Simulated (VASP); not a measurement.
# CsBr (Pm-3m) in VASP: a series of runs

Runs on CsBr. Level: PBE. Tasks: single point.

Program: VASP 6.6.1. These are calculated values, not measurements. Logs are shortened: lines on timing, memory, paths and dates and some standing lists are left out, and cuts for length are marked.

### Step 1. Starting point

It takes space group Pm-3m (No. 221, cubic). Conventional cell: a = 4.326 Å, b = 4.326 Å, c = 4.326 Å, α = 90.00°, β = 90.00°, γ = 90.00°. Cs (site symmetry m-3m) has 8 Br at 3.75 Å as nearest neighbours. Br (site symmetry m-3m) has 8 Cs at 3.75 Å as nearest neighbours.

The cell comes from a database or a generator and needn't be the stable form of this composition.

### Step 2. Single point, PBE

INCAR reads:

```
SYSTEM = CsBr
PREC     = Accurate       ! precision mode
ENCUT    = 400            ! plane-wave cutoff, eV
EDIFF    = 1E-4           ! SCF threshold, eV
ISMEAR   = 0              ! smearing method
SIGMA    = 0.05           ! smearing width, eV
LREAL    = .FALSE.        ! projectors in reciprocal space
LASPH    = .TRUE.         ! aspherical terms in the spheres
NELM     = 100            ! most SCF steps
ALGO     = Normal         ! electronic algorithm
ISIF     = 2              ! what is computed and relaxed
LWAVE    = .FALSE.        ! write WAVECAR
LCHARG   = .FALSE.        ! write CHGCAR
GGA      = PE             ! functional
ADDGRID  = .FALSE.
```

KPOINTS reads:

```
regular mesh
0
G
  4 4 4
  0 0 0
```

POSCAR reads:

```
CsBr
1.0
    4.3256222200      0.0000000000      0.0000000000
    0.0000000000      4.3256222200      0.0000000000
    0.0000000000      0.0000000000      4.3256222200
Cs Br
1 1
Direct
    0.0000000000      0.0000000000      0.0000000000
    0.5000000000      0.5000000000      0.5000000000
```

Potentials or basis: VASP PAW PBE potentials, release 64 (Cs_sv, Br).

Run with:

```console
$ cat potpaw_PBE.64/Cs_sv/POTCAR potpaw_PBE.64/Br/POTCAR > POTCAR
$ mpirun -np 1 vasp_std > vasp.out
```

OUTCAR:

```text
SYSTEM = CsBr
   PREC = Accurate
   ENCUT = 400
   EDIFF = 1E-4
   ISMEAR = 0
   LREAL = .FALSE.
   LASPH = .TRUE.
   NELM = 100
   ISIF = 2
   GGA = PE

 Found     10 irreducible k-points:

 Following reciprocal coordinates:
            Coordinates               Weight
  0.000000  0.000000  0.000000      1.000000
  0.250000  0.000000  0.000000      6.000000
  0.500000  0.000000  0.000000      3.000000
  0.250000  0.250000  0.000000     12.000000
  0.500000  0.250000  0.000000     12.000000
  0.500000  0.500000  0.000000      3.000000
   k-points           NKPTS =     10   k-points in BZ     NKDIM =     10   number of bands    NBANDS=     12
   number of dos      NEDOS =    301   number of ions     NIONS =      2
   total plane-waves  NPLWV =  21952
   dimension x,y,z NGX =    28 NGY =   28 NGZ =   28
   dimension x,y,z NGXF=    56 NGYF=   56 NGZF=   56
   ions per type =               1   1
   NGX,Y,Z   is equivalent  to a cutoff of  10.76, 10.76, 10.76 a.u.
   NGXF,Y,Z  is equivalent  to a cutoff of  21.52, 21.52, 21.52 a.u.
 SYSTEM =  CsBr
   PREC   = accura    normal or accurate (medium, high low for compatibility)
   ISTART =      0    job   : 0-new  1-cont  2-samecut
   ICHARG =      2    charge: 1-file 2-atom 10-const
   ISPIN  =      1    spin polarized calculation?
   LNONCOLLINEAR =      F non collinear calculations
   LSORBIT =      F    spin-orbit coupling
   LASPH  =      T    aspherical Exc in radial PAW
   ENCUT  =  400.0 eV  29.40 Ry    5.42 a.u.   7.05  7.05  7.05*2*pi/ulx,y,z
   NELM   =    100;   NELMIN=  2; NELMDL= -5     # of ELM steps
   EDIFF  = 0.1E-03   stopping-criterion for ELM
   LREAL  =      F    real-space projection
   EDIFFG = 0.1E-02   stopping-criterion for IOM
   NSW    =      0    number of steps for IOM
   IBRION =     -1    ionic relax: 0-MD 1-quasi-New 2-CG
   NFREE  =      0    steps in history (QN), initial steepest desc. (CG)
   ISIF   =      2    stress and relaxation
   ISYM   =      2    0-nonsym 1-usesym 2-fastsym
   POTIM  = 0.5000    time-step for ionic-motion
   TEBEG  =    0.0;   TEEND  =   0.0 temperature during run
   PSTRESS=    0.0 pullay stress
   NELECT =      16.0000    total number of electrons
   NUPDOWN=      -1.0000    fix difference up-down
   EMIN   =  10.00;   EMAX   =-10.00  energy-range for DOS
   EFERMI =   0.00;   METHOD = LEGACY
   ISMEAR =     0;   SIGMA  =   0.05  broadening in eV -4-tet -1-fermi 0-gaus
   EFERMI_NEDOS =   21; number of points for ismear=-14 and -15
   IALGO  =     38    algorithm
   IMIX   =      4    mixing-type and parameters
     AMIX     =   0.40;   BMIX     =  1.00
     AMIX_MAG =   1.60;   BMIX_MAG =  1.00
  volume/ion in A,a.u.               =      40.47       273.09
  Fermi-wavevector in a.u.,A,eV,Ry     =   0.953673  1.802181 12.374397  0.909493
  Thomas-Fermi vector in A             =   2.082350
   LORBIT       =      0    0 simple, 1 ext, 2 COOP (PROOUT), +10 PAW based schemes
   GGA     = PE    functional components
   LHFCALC =     F    Hartree Fock is set to
   AEXX    =    0.0000 exact exchange contribution
   IVDW    =     0    specifies the selected vdW correction
   LEPSILON=     F    determine dielectric tensor
   LRPA    =     F    only Hartree local field effects (RPA)
 non-spin polarized calculation
 Gauss-broadening in eV      SIGMA  =   0.05
  energy-cutoff  :      400.00
  volume of cell :       80.94
 maximum number of plane-waves:      1492
   NGX = 15   NGY = 15   NGZ = 15

 number of electron      16.0000003 magnetization

 Free energy of the ion-electron system (eV)
  ---------------------------------------------------
  ext. energy  EPLUGINS =         0.00000000
  ---------------------------------------------------
  free energy    TOTEN  =        -6.01517873 eV

  energy without entropy =       -6.01517873  energy(sigma->0) =       -6.01517873

 E-fermi :  -0.1993     XC(G=0):  -7.9525

 val. band max:       -0.4239209980   @ k =   0.5000   0.5000   0.0000
 cond. band min:       3.9779390129   @ k =   0.0000   0.0000   0.0000
 fundamental gap:      4.4018600110
 Fermi energy:        -0.1993154347

 k-point     1 :       0.0000    0.0000    0.0000
  band No.  band energies     occupation
      1     -20.2514      2.00000
      2     -12.7610      2.00000
      3      -6.8563      2.00000
      4      -6.8563      2.00000
      5      -6.8563      2.00000
      6      -0.4338      2.00000
      7      -0.4338      2.00000
      8      -0.4338      2.00000
      9       3.9779      0.00000
     10       4.5053      0.00000
     11       4.5053      0.00000
     12       8.6019      0.00000

 k-point     2 :       0.2500    0.0000    0.0000
  band No.  band energies     occupation
      1     -20.2277      2.00000
      2     -12.7659      2.00000
      3      -7.0492      2.00000
      4      -6.8092      2.00000
      5      -6.8092      2.00000
      6      -1.1536      2.00000
      7      -0.5266      2.00000
      8      -0.5266      2.00000
      9       4.8818      0.00000
     10       5.2472      0.00000
     11       5.7113      0.00000
     12       8.3673      0.00000

 k-point     3 :       0.5000    0.0000    0.0000
  band No.  band energies     occupation
      1     -20.2037      2.00000
      2     -12.7727      2.00000
      3      -7.2200      2.00000
      4      -6.7607      2.00000
      5      -6.7607      2.00000
      6      -1.6997      2.00000
      7      -0.6236      2.00000
      8      -0.6236      2.00000
      9       5.4813      0.00000
     10       6.7384      0.00000
     11       7.1811      0.00000
     12       7.8975      0.00000

 k-point     4 :       0.2500    0.2500    0.0000
  band No.  band energies     occupation
      1     -20.2056      2.00000
      2     -12.7423      2.00000
      3      -7.1395      2.00000
      4      -7.0041      2.00000
      5      -6.7705      2.00000
      6      -1.1775      2.00000
      7      -0.7679      2.00000
      8      -0.5249      2.00000
      9       5.2896      0.00000
     10       5.6329      0.00000
     11       6.4946      0.00000
     12       7.4963      0.00000

 k-point     5 :       0.5000    0.2500    0.0000
  band No.  band energies     occupation
      1     -20.1833      2.00000
      2     -12.7195      2.00000
      3      -7.3073      2.00000
      4      -7.1005      2.00000
      5      -6.7308      2.00000
      6      -1.3386      2.00000
      7      -0.8337      2.00000
      8      -0.5271      2.00000
      9       5.3816      0.00000
     10       5.8191      0.00000
     11       7.3894      0.00000
     12       7.4371      0.00000

 k-point     6 :       0.5000    0.5000    0.0000
  band No.  band energies     occupation
      1     -20.1626      2.00000
      2     -12.6642      2.00000
      3      -7.4000      2.00000
      4      -7.4000      2.00000
      5      -6.7006      2.00000
      6      -0.9967      2.00000
      7      -0.9967      2.00000
      8      -0.4239      2.00000
      9       4.8125      0.00000
     10       5.0490      0.00000
     11       6.7705      0.00000
     12       6.7705      0.00000

 [... further k-points ...]

------------------------ aborting loop because EDIFF is reached ----------------------------------------

  FORCE on cell =-STRESS in cart. coord.  units (eV):
  Direction    XX          YY          ZZ          XY          YZ          ZX
  --------------------------------------------------------------------------------------
  -------------------------------------------------------------------------------------
  Total        0.2922052      0.2922052      0.2922052      0.0000000      0.0000000     -0.0000000
  in kB        5.7843257      5.7843257      5.7843257      0.0000000      0.0000000     -0.0000000
  external PRESSURE =       5.7843257 kB  Pullay stress =       0.0000000 kB

 VOLUME and BASIS-vectors are now :
 -----------------------------------------------------------------------------
  energy-cutoff  :      400.00
  volume of cell :       80.94
      direct lattice vectors                 reciprocal lattice vectors
     4.325622220  0.000000000  0.000000000     0.231180614  0.000000000  0.000000000
     0.000000000  4.325622220  0.000000000     0.000000000  0.231180614  0.000000000
     0.000000000  0.000000000  4.325622220     0.000000000  0.000000000  0.231180614

 POSITION                                       TOTAL-FORCE (eV/Angst)
 -----------------------------------------------------------------------------------
      0.00000      0.00000      0.00000         0.000000      0.000000      0.000000
      2.16281      2.16281      2.16281         0.000000      0.000000      0.000000
 -----------------------------------------------------------------------------------
    total drift:                                0.000000      0.000000      0.000000

  FREE ENERGIE OF THE ION-ELECTRON SYSTEM (eV)
  ---------------------------------------------------
  free  energy   TOTEN  =        -6.0151787308 eV

  energy  without entropy=       -6.0151787308  energy(sigma->0) =       -6.01517873
```

stdout:

```text
POSCAR found type information on POSCAR CsBr
 POSCAR found :  2 types and       2 ions
 scaLAPACK will be used
 LDA part: xc-table for (Slater+PW92), standard interpolation
 POSCAR, INCAR and KPOINTS ok, starting setup
 FFT: planning ... GRIDC
 FFT: planning ... GRID_SOFT
 FFT: planning ... GRID
 WAVECAR not read
 entering main loop
```

It took 6.2 s on 1 thread of AMD EPYC 7R13 (Zen 3), shared host; peak memory 0.12 GiB.

These settings aren't checked as converged: the numbers below hold their error.

Results:

```yaml
Free_energy: -6.0152 eV
Pressure: 0.6 GPa
Band_gap_on_the_k_mesh: 4.40 eV, indirect (least direct gap 4.41 eV)
```

Caveat: spin-orbit coupling is left out, which moves the levels of the heavy elements.

### Step 3. Single point, PBE

INCAR: that of step 2 with these lines changed.

```diff
@@ -3,3 +3,3 @@
 ENCUT    = 400            ! plane-wave cutoff, eV
-EDIFF    = 1E-4           ! SCF threshold, eV
+EDIFF    = 1E-5           ! SCF threshold, eV
 ISMEAR   = 0              ! smearing method
```

KPOINTS is that of step 2.

POSCAR is that of step 2.

Potentials or basis: VASP PAW PBE potentials, release 64 (Cs_sv, Br).

Run with:

```console
$ cat potpaw_PBE.64/Cs_sv/POTCAR potpaw_PBE.64/Br/POTCAR > POTCAR
$ mpirun -np 1 vasp_std > vasp.out
```

Run time: 6.2 s. Hardware: 1 thread of AMD EPYC 7R13 (Zen 3), shared host; peak memory 0.12 GiB.

These settings aren't checked as converged: the numbers below hold their error.

What came out:

```yaml
Free_energy: -6.0152 eV
Pressure: 0.6 GPa
Band_gap_on_the_k_mesh: 4.41 eV, indirect (least direct gap 4.42 eV)
```

Caveat: spin-orbit coupling is left out, which moves the levels of the heavy elements.

### Step 4. For comparison

An earlier run on the cell as given: functional PBE; potentials or basis VASP PAW PBE potentials, release 64 (Cs_sv, Br); cutoff 520 eV; k mesh 6 × 6 × 6; occupations fermi-dirac, width 0.05 eV; no spin polarisation.

* Pressure: 0.6 GPa
* Band gap on the k mesh: 4.41 eV, indirect (least direct gap 4.42 eV)
